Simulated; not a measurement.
**BaCuGe: how the k-point mesh moves the results**

Method: DFT PBE, scalar-relativistic, plane waves, PAW.

```
Ba Cu Ge
1.0
     4.23804   -0.03302   -0.02778
    -2.14762    3.64830    0.01186
    -0.03311   -0.00280    5.10162
Ba Cu Ge
1 1 1
Direct
  0.98101 0.02651 0.04271
  0.37835 0.68697 0.46294
  0.65367 0.32368 0.53421
```

* plane-wave cutoff: 420 eV
* occupation rule: Gaussian smearing, 0.1 eV
* spin treatment: unpolarised

The atoms stay fixed while the k-point mesh is varied. ΔE is the energy extrapolated to zero smearing, less that of the reference run (8×8×6). The cell was strained and its atoms displaced at random, so that forces don't vanish. The meshes are Γ-centred. Spin–orbit coupling is left out. Pressure is positive in compression.

Question: Tried: 1×1×1, 2×2×2, 4×4×2, 4×4×4, 6×6×4, 8×8×6. From which k-point mesh on does the energy per atom stay within 100, 10 and 1 meV of the reference?

Answer: 2×2×2 for 100 meV, 6×6×4 for 10 meV, none but the reference for 1 meV. The reference itself isn't shown to be converged. At 6×6×4, where the energy is within 10 meV, force components still miss by up to 0.137 eV/Å, where the largest force is 1.056 eV/Å.

```csv
mesh,ΔE (meV/atom),P (GPa),largest change of a force component (eV/Å),irreducible points
1×1×1,2448,12.83,2.791,1
2×2×2,11.4,-1.58,0.573,8
4×4×2,-33.4,1.32,0.051,20
4×4×4,-26.0,1.89,0.054,36
6×6×4,7.70,1.94,0.137,76
8×8×6,0.00,1.78,0.000,196
```

Run times: 6 timed runs behind this (PBE single point; inputs of 3 atoms) took 1.2 to 39 s of wall time each (median 5.8 s), on 2 threads (processor not recorded). The program was a development build.
